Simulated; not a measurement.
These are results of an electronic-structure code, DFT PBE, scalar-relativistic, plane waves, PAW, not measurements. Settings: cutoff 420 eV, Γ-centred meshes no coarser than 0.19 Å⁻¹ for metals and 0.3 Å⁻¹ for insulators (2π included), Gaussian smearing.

These are static lattice energies at zero pressure. Larger cells and other orderings weren't all tried, so the list isn't exhaustive. For metals, differences of a few meV/atom aren't resolved. No run is spin-polarised.

Task: Order these relaxed structures of V₃PN by energy, lowest first, with the energy over the lowest of them.
A.

Space group Cmcm (No. 63). a = 3.109 Å, b = 9.725 Å, c = 7.371 Å, α = 90.00°, β = 90.00°, γ = 90.00°
| atom | site | symmetry | x | y | z |
| --- | --- | --- | --- | --- | --- |
| V | 4c | m2m | 0.0000 | 0.0652 | 0.7500 |
| V | 8f | m.. | 0.0000 | 0.3665 | 0.9488 |
| P | 4c | m2m | 0.5000 | 0.2475 | 0.7500 |
| N | 4a | 2/m.. | 0.0000 | 0.0000 | 0.0000 |

B.

Space group Pm-3m (No. 221). a = 3.873 Å, b = 3.873 Å, c = 3.873 Å, α = 90.00°, β = 90.00°, γ = 90.00°
| atom | site | symmetry | x | y | z |
| --- | --- | --- | --- | --- | --- |
| V | 3c | 4/mm.m | 0.0000 | 0.5000 | 0.5000 |
| P | 1a | m-3m | 0.0000 | 0.0000 | 0.0000 |
| N | 1b | m-3m | 0.5000 | 0.5000 | 0.5000 |

C.

Space group P-4m2 (No. 115). a = 3.817 Å, b = 3.817 Å, c = 4.071 Å, α = 90.00°, β = 90.00°, γ = 90.00°
| atom | site | symmetry | x | y | z |
| --- | --- | --- | --- | --- | --- |
| V | 1b | -4m2 | 0.5000 | 0.5000 | 0.0000 |
| V | 2g | 2mm. | 0.5000 | 0.0000 | 0.4059 |
| P | 1a | -4m2 | 0.0000 | 0.0000 | 0.0000 |
| N | 1c | -4m2 | 0.5000 | 0.5000 | 0.5000 |

Result: A (0 meV/atom), C (288 meV/atom), B (318 meV/atom).

Wall times, where recorded: PBE relaxation (2 atoms), 25 s on one thread; PBE cell relaxation (5 runs), 8.2 s to 8.8 min each on 1 to 2 threads. They ran on Arm Neoverse V1 or Intel Xeon at 2.7 GHz (where recorded). Launch command of the longest: `dft run input.yaml --threads 1 --pin off --max-ram 2560MiB --backend cpu --events-out ev --progress --plain --runs-dir out`. Each time covers all that its run computed. Some hosts were shared, and the program was a development build.
